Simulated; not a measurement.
# CuAu₃ (Pm-3m)

Theory: DFT PBE, scalar-relativistic, plane waves, PAW.

Settings: cutoff 420 eV, Γ-centred mesh 10×10×10 on the computed 4-atom cell, Gaussian smearing of 0.10 eV; no spin polarisation.

The structure is relaxed at this level of theory with its symmetry kept. Whether it is the stable form of this composition wasn't checked.

```cif
data_structure
_symmetry_space_group_name_H-M 'Pm-3m'
_symmetry_Int_Tables_number 221
_cell_length_a 4.0480
_cell_length_b 4.0480
_cell_length_c 4.0480
_cell_angle_alpha 90.000
_cell_angle_beta 90.000
_cell_angle_gamma 90.000
_cell_volume 66.33
loop_
_atom_site_label
_atom_site_type_symbol
_atom_site_symmetry_multiplicity
_atom_site_Wyckoff_symbol
_atom_site_fract_x
_atom_site_fract_y
_atom_site_fract_z
_atom_site_occupancy
Cu1 Cu 1 a 0.00000 0.00000 0.00000 1
Au1 Au 3 c 0.00000 0.50000 0.50000 1
```

```json
{
  "Space group": "Pm-3m (No. 221)",
  "Volume per atom": "16.58 Å³",
  "Formation energy from the elements' standard states (uncorrected)": "-0.022 eV/atom",
  "Kohn–Sham band gap": "none (metal)",
  "Density of states at the Fermi level": "1.02 states/eV per cell",
  "Löwdin character within 0.5 eV of the Fermi level": "Au 6s 34 %, Au 5d 25 %, Cu 4s 9 %, Cu 3d 8 %, unprojected 24 %",
  "Bulk modulus": "138 GPa",
  "Its pressure derivative": "5.5",
  "Bader charges (e)": "Cu (1 in the cell) 0.39, Au (3 in the cell) -0.13"
}
```

Spin-orbit coupling is left out, which matters for the bands of heavy elements.

Cost: 11 of the runs behind this took 5.2 to 42 s of wall time each (median 7 s), on 1 to 2 threads of Arm Neoverse V2 (where recorded). Of these: PBE single point (8 runs), 6.1 to 42 s each on one thread; PBE cell relaxation, 25 s on 2 threads. The times give a sense of scale, and aren't a controlled comparison. Some hosts were shared, and the program was a development build.
